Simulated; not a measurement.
**MoSe2: response to strain**

MoSe2 is deformed so: equal xx and yy strain of -2 %. What stress and forces result, by LAPW, PAW and all-electron datasets made for the crystal?

Method: DFT PBEsol, scalar-relativistic.

## 1. The starting structure

It takes space group R3m (No. 160, trigonal). Conventional cell: a = 3.292 Å, b = 3.292 Å, c = 19.392 Å, α = 90.00°, β = 90.00°, γ = 120.00°. Around Mo (site symmetry 3m) lie 6 Se at 2.49 Å. Se (site symmetry 3m) has 3 Mo at 2.49 Å in its first shell of neighbours.

Structure file:

```cif
data_structure
_symmetry_space_group_name_H-M 'P 1'
_symmetry_Int_Tables_number 1
_cell_length_a 6.7376
_cell_length_b 6.7376
_cell_length_c 6.7376
_cell_angle_alpha 28.281
_cell_angle_beta 28.281
_cell_angle_gamma 28.281
_cell_volume 60.67
loop_
_atom_site_label
_atom_site_type_symbol
_atom_site_fract_x
_atom_site_fract_y
_atom_site_fract_z
_atom_site_occupancy
Mo1 Mo 0.66670 0.66670 0.66670 1
Se1 Se 0.25037 0.25037 0.25037 1
Se2 Se 0.41670 0.41670 0.41670 1
```

Atoms are numbered in the order of the input: Mo1, Se2, Se3.

## 2. The deformed structure

Space group R3m before, R3m after.

## 3. Full-potential LAPW

Input file input.yaml:

```yaml
crystal:
  lattice:
    - [1.6130809274, 0.9313127076, 6.464]
    - [-1.6130809274, 0.9313127076, 6.464]
    - [0.0, -1.8626254153, 6.464]
  atoms:
    - { symbol: Mo, position: [0.6667, 0.6667, 0.6667] }
    - { symbol: Se, position: [0.2503666667, 0.2503666667, 0.2503666667] }
    - { symbol: Se, position: [0.4167, 0.4167, 0.4167] }
kpoints:
  mp_grid: { grid: [14, 14, 14] }
  band_path:
    path:
      - [0.0, 0.0, 0.0]
      - [-0.5, -0.5, -0.5]
      - [-0.5, -0.1805054243, -0.8194945757]
      - [-0.1805054243, 0.1805054243, -0.5]
      - [0.0, 0.0, -0.5]
      - [0.0, 0.0, 0.0]
      - [0.0, 0.3402527121, -0.3402527122]
      - [-0.3402527122, 0.0, -0.6597472879]
      - [-0.5, 0.0, -0.5]
    npoints: 5
scf:
  occupations: { method: fermi_dirac, width: 0.08 }
hamiltonian:
  xc: pbesol
  pseudopotentials: { kind: all_electron, lapw: { basis_error: 0.0005 } }
output:
  forces: true
  stress: true
  eigenvalues: true
```

On the command line:

```
$ dft run input.yaml --threads 1 --pin off --max-ram 4096MiB --backend cpu --events-out ev --progress --plain --runs-dir out
```

Log (excerpt; [...] marks lines left out):

```text
LAPW: plane waves up to 9.270 Å⁻¹, error target 5.0e-4 eV per atom; small_component_spin mean_spin; Se in spheres of 1.221 Å, 24 of its electrons in bands, Dirac shells []; Mo in spheres of 1.241 Å, 32 of its electrons in bands, Dirac shells []
[...]
Pseudopotentials: kind: all_electron
Pseudopotential: Mo, LAPW, valence charge 32, Koelling and Harmon's equation, gaussian nucleus
Pseudopotential: Se, LAPW, valence charge 24, Koelling and Harmon's equation, gaussian nucleus
Functional definition: PBEsol
[...]
Crystal: 3 atoms, lattice volume = 58.265 Å³
Basis set: ecut = 327.435757606116 eV, 775 PW (Γ), FFT grids on a1−a3, a2−a3, a3, exchange–correlation at level 2
Bands: 48, of which v1, the nominal top of the filled ones, is band 40 counted from 1 (39 counted from 0)
Symmetry: 6 space group operations
Space group: R3m (ITA 160), of the structure as read, at distance tolerance 3.9e-5 Å
k-points: 288 of 2744 (time reversal used)
[...]
SCF iter   1: F=—  HF=-242283.838938 eV  |F-HF|=—  |Δ(HF+E_count)|=         —  Δρ=5.03e-2  dr2=1.75e0  ethr=2.19e-3  ⟨swp⟩=2.0  Hψ=87253  notcnv=0
[...]
the basis was enlarged: its passes take 521.0 KiB over the memory plan, 1 of 1 planned eigensolver slots
[...]
SCF iter  11: F=-242282.989080 eV  HF=-242282.989080 eV  |F-HF|=6.98e-10  |Δ(HF+E_count)|=   5.15e-9  Δρ=3.61e-6  dr2=1.41e-8  ethr=1.06e-10  ⟨swp⟩=3.0  Hψ=41476  notcnv=0
[...]
NSCF: frozen V_eff on 41 k-points
SCF converged after 11 iterations
Free energy (F): -242282.989080 eV
[...]
E sigma→0 (E₀):  -242282.989045 eV
Entropy (-TS):   -0.000070 eV (-0.023 meV/atom)
Fermi energy:    14.538736 eV
[...]
--- Forces (eV/Å), atoms counted from 1 ---
  atom   1  Mo    -0.00000000    -0.00000000     0.11952835
  atom   2  Se     0.00000000     0.00000000    -1.28947671
  atom   3  Se    -0.00000000    -0.00000000     1.16995644
[...]
--- Stress (GPa, compression-positive) ---
        7.561549      -0.000000      -0.000000
       -0.000000       7.561549      -0.000000
       -0.000000      -0.000000      11.206636
  P = ⅓ Tr σ = 8.7766 GPa (87.766 kbar)
--- Band table (eV; the first three rows and the last of 288) ---
[...]
```

Run time: 9.6 min. Hardware: 1 thread of Arm Neoverse V2, shared host; peak memory 1.7 GiB.

Result: pressure 8.78 GPa; gap 0.93 eV, indirect from T to Γ–S0; largest force 1.289 eV/Å.

## 4. PAW on the default files

Input file input.yaml:

```yaml
crystal:
  lattice:
    - [1.6130809274, 0.9313127076, 6.464]
    - [-1.6130809274, 0.9313127076, 6.464]
    - [0.0, -1.8626254153, 6.464]
  atoms:
    - { symbol: Mo, position: [0.6667, 0.6667, 0.6667] }
    - { symbol: Se, position: [0.2503666667, 0.2503666667, 0.2503666667] }
    - { symbol: Se, position: [0.4167, 0.4167, 0.4167] }
kpoints:
  mp_grid: { grid: [14, 14, 14] }
scf:
  occupations: { method: fermi_dirac, width: 0.08 }
hamiltonian:
  xc: pbesol
  pseudopotentials: { kind: paw }
output:
  forces: true
  stress: true
  eigenvalues: true
  efg: { contact_densities: true }
```

On the command line:

```
$ dft run input.yaml --threads 1 --pin off --max-ram 4096MiB --backend cpu --events-out ev --progress --plain --runs-dir out
```

Log (excerpt; [...] marks lines left out):

```text
[...]
Mo: output.efg is read without spin–orbit coupling, which moves field gradients at and beside such atoms by some per cent and up to a factor of two; PAW files take it under magnetization.noncollinear and magnetization.spin_orbit
[...]
Pseudopotentials: kind: paw
Pseudopotential: Mo, paw, valence charge 14, recommended cutoff 420 eV (normal)
Pseudopotential: Se, paw, valence charge 16, recommended cutoff 420 eV (normal)
[... 1 set-up line as earlier in the session ...]
[...]
Crystal: 3 atoms, lattice volume = 58.265 Å³
Basis set: ecut = 420 eV, 1191 PW (Γ), FFT grids on a1−a3, a2−a3, a3, exchange–correlation on 48×48×90 points (8 copies of the dense FFT grid, shifted against one another)
Bands: 28, of which v1, the nominal top of the filled ones, is band 23 counted from 1 (22 counted from 0)
[... 1 set-up line as earlier in the session ...]
[...]
  atom   1  Mo    -0.00000000    -0.00000000     0.11943064
  atom   2  Se     0.00000000     0.00000000    -1.28853102
  atom   3  Se    -0.00000000    -0.00000000     1.16905933
[...]
--- Stress (GPa, compression-positive) ---
        7.548467       0.000000      -0.000000
        0.000000       7.548467      -0.000000
       -0.000000      -0.000000      11.197512
  P = ⅓ Tr σ = 8.7648 GPa (87.648 kbar)
--- PAW observables at the nuclei: V_zz in 10²¹ V/m², potentials from the cell's mean, atoms counted from 1 ---
  atom   1  Mo V_zz =    -7.608514   η = 0.0000   by run symmetry: allowed
            electrostatic potential = -6353.572066 V   contact ρ = 594301.926402 e/Å³
  atom   2  Se V_zz =   -11.415184   η = 0.0000   by run symmetry: allowed
            electrostatic potential = -4714.666241 V   contact ρ = 262402.738484 e/Å³
  atom   3  Se V_zz =   -11.578172   η = 0.0000   by run symmetry: allowed
            electrostatic potential = -4714.663374 V   contact ρ = 262402.767726 e/Å³
--- Band table (eV; the first three rows and the last of 288) ---
[...]
```

It took 36 s on 1 thread of Arm Neoverse V2, shared host; peak memory 0.63 GiB.

Read from it: pressure 8.76 GPa; gap on the k mesh 0.95 eV; largest force 1.289 eV/Å; Vzz Mo1 -7.61 (η = 0.00), Se2 -11.42 (η = 0.00), Se3 -11.58 (η = 0.00) (10²¹ V/m²).

## 5. Datasets made for this crystal

Changes to input.yaml since step 4:

```diff
@@ -15,3 +15,3 @@
   xc: pbesol
-  pseudopotentials: { kind: paw }
+  pseudopotentials: { kind: all_electron, datasets: crystal }
 output:
```

On the command line:

```
$ dft run input.yaml --threads 1 --pin off --max-ram 4096MiB --backend cpu --events-out ev --progress --plain --runs-dir out
```

Log (excerpt; [...] marks lines left out):

```text
[...]
band count auto-derived: 15 (N_el = 18.0; filled up to band 9; 13 by the electrons, moments and atoms)
Mo: output.efg is read without spin–orbit coupling, which moves field gradients at and beside such atoms by some per cent and up to a factor of two; PAW files take it under magnetization.noncollinear and magnetization.spin_orbit
[...]
[... 1 set-up line as earlier in the session ...]
Pseudopotential: Mo, paw, valence charge 14, recommended cutoff 300 eV (normal), Koelling and Harmon's equation, gaussian nucleus
Pseudopotential: Se, paw, valence charge 16, recommended cutoff 300 eV (normal), Koelling and Harmon's equation, gaussian nucleus
[... 1 set-up line as earlier in the session ...]
[...]
Crystal: 3 atoms, lattice volume = 58.265 Å³
Basis set: ecut = 300 eV, 709 PW (Γ), FFT grids on a1−a3, a2−a3, a3, exchange–correlation on 40×40×80 points (8 copies of the dense FFT grid, shifted against one another)
[...]
        7.562650      -0.000000      -0.000000
       -0.000000       7.562650      -0.000000
       -0.000000      -0.000000      11.208453
  P = ⅓ Tr σ = 8.7779 GPa (87.779 kbar)
  It holds what live shells' own plane waves past their cutoff add
--- PAW observables at the nuclei: V_zz in 10²¹ V/m², potentials from the cell's mean, atoms counted from 1 ---
  atom   1  Mo V_zz =    -7.673512   η = 0.0000   by run symmetry: allowed
            electrostatic potential = -6351.770198 V   contact ρ = 594350.413965 e/Å³
  atom   2  Se V_zz =   -11.544606   η = 0.0000   by run symmetry: allowed
            electrostatic potential = -4712.995285 V   contact ρ = 262470.691511 e/Å³
  atom   3  Se V_zz =   -11.708620   η = 0.0000   by run symmetry: allowed
            electrostatic potential = -4712.994166 V   contact ρ = 262470.720928 e/Å³
--- Band table (eV; the first three rows and the last of 288) ---
  k-point 0: bands = ["-1.1235", "0.4023", "7.3089", "11.2856", "11.2856", "12.4014", "12.4014", "12.8997", "13.1608", "16.7772", "16.7772", "17.2725", "17.2725"]
[...]
```

Run time: 81 s. Hardware: 1 thread of Arm Neoverse V2, shared host; peak memory 1.4 GiB.

Result: pressure 8.78 GPa; gap on the k mesh 0.95 eV; largest force 1.290 eV/Å; Vzz Mo1 -7.67 (η = 0.00), Se2 -11.54 (η = 0.00), Se3 -11.71 (η = 0.00) (10²¹ V/m²).

## 6. Side by side

Stress (GPa, compression positive):

```
          method    xx    yy     zz    yz    xz    xy
            LAPW  7.56  7.56  11.21  0.00  0.00  0.00
             PAW  7.55  7.55  11.20  0.00  0.00  0.00
crystal datasets  7.56  7.56  11.21  0.00  0.00  0.00
```

Forces (eV/Å):

```
atom  LAPW x  LAPW y  LAPW z  PAW x  PAW y   PAW z  crystal datasets x  crystal datasets y  crystal datasets z
 Mo1   0.000   0.000   0.120  0.000  0.000   0.119               0.000               0.000               0.119
 Se2   0.000   0.000  -1.289  0.000  0.000  -1.289               0.000               0.000              -1.290
 Se3   0.000   0.000   1.170  0.000  0.000   1.169               0.000               0.000               1.170
```

| method | pressure (GPa) | gap on the k mesh (eV) | largest force (eV/Å) | Vzz Mo1 (10²¹ V/m²) | Vzz Se2 (10²¹ V/m²) | Vzz Se3 (10²¹ V/m²) | SCF cycles, by the record's count |
| --- | --- | --- | --- | --- | --- | --- | --- |
| LAPW | 8.78 | 0.95 | 1.289 | – | – | – | 11 |
| PAW | 8.76 | 0.95 | 1.289 | -7.61 | -11.42 | -11.58 | 7 |
| crystal datasets | 8.78 | 0.95 | 1.290 | -7.67 | -11.54 | -11.71 | 12 |

## 7. Results

| quantity | value |
| --- | --- |
| pressure | LAPW 8.78, PAW 8.76, crystal datasets 8.78 GPa |
| largest shear or deviatoric stress (LAPW) | 2.43 GPa |

**Reading.** The largest part of the stress beyond the pressure is 2.43 GPa in size, in the zz component; the atoms are carried along and not relaxed. No run of the undeformed cell stands beside it, so pressure and stress hold what the given cell had before the change, as far as its symmetry allows. PAW: stress within 0.02 GPa of LAPW, forces within 1 meV/Å. Crystal datasets: stress within 0.01 GPa of LAPW, forces within 1 meV/Å.
